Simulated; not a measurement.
## Cu₃Ge: what symmetry allows forces and stress to be

```yaml
crystal:
  lattice:
    - [2.66832, -0.00559, 0.01351]
    - [-1.33900, 2.31923, -0.02700]
    - [0.04093, -0.07087, 8.34540]
  atoms:
    - { symbol: Cu, position: [0.92020, 0.96010, 0.50000] }
    - { symbol: Cu, position: [0.68636, 0.27193, 0.71203] }
    - { symbol: Cu, position: [0.68636, 0.41444, 0.28797] }
    - { symbol: Ge, position: [0.04040, 0.02020, 0.00000] }
```

The calculation used DFT PBE, scalar-relativistic, plane waves, PAW.

Cutoff 420 eV; k points 16×16×6 on the computed 4-atom cell (Γ-centred); Gaussian smearing, width 0.10 eV; no spin polarisation.

This distorted cell has space group C2, with 2 operations.

Question: Without a calculation: in which directions can each atom feel a force?

Answer: A force must be left unchanged by every operation that keeps its atom in place, so it lies in the space that those operations leave fixed. Atoms that the group maps onto each other feel forces of one size.
```json
{"atom": "Cu1", "site symmetry": "2", "operations at the site": "2", "equivalent to atom": "1", "allowed force (Cartesian)": "along (0.87, 0.50, 0.00)"}
{"atom": "Cu2", "site symmetry": "1", "operations at the site": "1", "equivalent to atom": "2", "allowed force (Cartesian)": "any direction"}
{"atom": "Cu3", "site symmetry": "1", "operations at the site": "1", "equivalent to atom": "2", "allowed force (Cartesian)": "any direction"}
{"atom": "Ge4", "site symmetry": "2", "operations at the site": "2", "equivalent to atom": "4", "allowed force (Cartesian)": "along (0.87, 0.50, 0.00)"}
```

That leaves 5 independent force components of 12, tied by 1 condition that the forces sum to zero, so 4 remain. A relaxation in this cell that keeps the symmetry moves the atoms in these directions alone.

Question: And the stress tensor?

Answer: It must be invariant under the point group, which leaves 4 independent components. Linear relations between components hold in this frame.

Question: Do the computed values obey this?

Answer: Yes. Forces (eV/Å):
```
Cu1  0.874  0.505  0.000
Cu2 -0.863  0.508  2.476
Cu3  0.008 -1.001 -2.476
Ge4 -0.019 -0.011  0.000
```

Stress (GPa, compression positive, xx yy zz yz xz xy): 8.66 12.63 21.58 8.44 -4.87 -3.44. The program imposes the same operations on density, forces and stress, so this confirms the analysis and is no independent test of the calculation.

The PBE single point behind this (4 atoms in its input) took 68 s (wall time) on one thread (processor not recorded). The program was a development build.
